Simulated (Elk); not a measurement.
Deep levels in LiGa

```
CELL_PARAMETERS angstrom
0.00000 3.08450 3.08450
3.08450 0.00000 3.08450
3.08450 3.08450 0.00000
ATOMIC_POSITIONS crystal
Li 0.00000 0.00000 0.00000
Li 0.25000 0.25000 0.25000
Ga 0.50000 0.50000 0.50000
Ga 0.75000 0.75000 0.75000
```

Atom numbers follow the list: Li1, Li2, Ga3, Ga4.

The conventional cell has a = 6.169 Å, b = 6.169 Å, c = 6.169 Å, α = 90.00°, β = 90.00°, γ = 90.00°. Around Li (atom 1) lie 4 Ga at 2.67 Å and 4 Li at 2.67 Å. Ga (atom 3) is surrounded by 4 Li at 2.67 Å and 4 Ga at 2.67 Å.

The geometry is COD entry 1540165, unchecked; take it as a test cell.

These are results of DFT, PBE, all-electron APW+lo, Dirac cores, scalar-relativistic bands in Elk 11.2.3 with local patches, not measurements.

The runs use a Γ-centred 8×8×8 k mesh, Fermi–Dirac smearing of 0.0544 eV, R·Kmax = 8 on the mean sphere radius, lmax = 10, no spin polarisation; no run of a second program bears this one out, and levels, gaps and moments can depend on Elk's basis and start.

Levels are Kohn–Sham eigenvalues in eV below the Fermi level. Cores are solved by the Dirac equation on point nuclei, without Breit or QED terms; the bands are scalar-relativistic. These are initial-state values: measured binding energies are usually larger (except deep s levels of the heaviest atoms), while splittings and shifts carry over better.

(1) List the core levels of Ga3.

(2) What are the spin–orbit splittings of the core shells of Ga3?

## Answers

(1) 1s 10223.3, 2s 1258.11, 2p1/2 1113.25, 2p3/2 1085.59, 3s 144.32, 3p1/2 97.51, 3p3/2 93.88.

(2) 2p 27.7 eV, 3p 3.6 eV.

Time and hardware: the Elk run behind this (4 atoms in its input) needed 2.6 min (wall time) on one thread of Intel Xeon Platinum 8259CL (Skylake/Cascade Lake). Command: `OMP_NUM_THREADS=1 elk`. The host was shared, so the time is rough.
